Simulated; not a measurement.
Below is a relaxed structure of CdS. The cell was found from a structure generator's guess, not taken from experiment.

Method: DFT PBE, scalar-relativistic, plane waves, PAW. Cutoff 420 eV, Γ-centred mesh, Gaussian smearing, no spin polarisation.

```xyz
2
Lattice="3.7885 0.0000 0.0000 -1.8942 3.2809 0.0000 0.0000 0.0000 3.4454" Properties=species:S:1:pos:R:3 pbc="T T T"
Cd    0.0000    2.1873    1.7227
S     0.0000    0.0000    0.0000
```

Formation energies are uncorrected and refer to the elements' standard structures at the same level.

Problem. What space group does it have?

Solution. P-6m2 (No. 187), the tungsten carbide type. Conventional cell: a = 3.788 Å, c = 3.445 Å. Cd has 6 S at 2.78 Å; S is surrounded by 6 Cd at 2.78 Å.

Problem. How far does it lie from the elements in energy?

Solution. −0.33 eV/atom.

Problem. Is it a metal?

Solution. Yes, bands cross the Fermi level on the 18×18×16 mesh.

Problem. From what recipe could a structure generator have reached it?

Solution. One such recipe: species swapped into a database cell of WN (P-6m2, No. 187). Other recipes can lead to the same cell.

The last run used an 18×18×16 mesh (in the run's order of axes) for its 2-atom cell and Gaussian smearing of 0.10 eV. The zero gap may come from the functional, which often closes small gaps. The reference form of S is held partly by dispersion forces, which this level lacks. A structure relaxed within its symmetry needn't be a true minimum. Another cell of CdS relaxed alike, in P6_3mc (a cell as deposited in COD), lies 0.33 eV/atom lower, so this cell isn't the stable form at this level.

Wall times, where recorded: PBE single point (2 atoms), 8.1 s; PBE cell relaxation (3 runs, 2 to 4 atoms), 35 s to 4 min each. They ran on one thread of Intel Xeon at 2.5 GHz (Skylake/Cascade Lake). Launch command: `dft run input.yaml --threads 1 --pin off --max-ram 2560MiB --backend cpu --events-out ev --progress --plain --runs-dir out`. The times give a sense of scale, and aren't a controlled comparison. The hosts were shared with other jobs. The program was a development build.
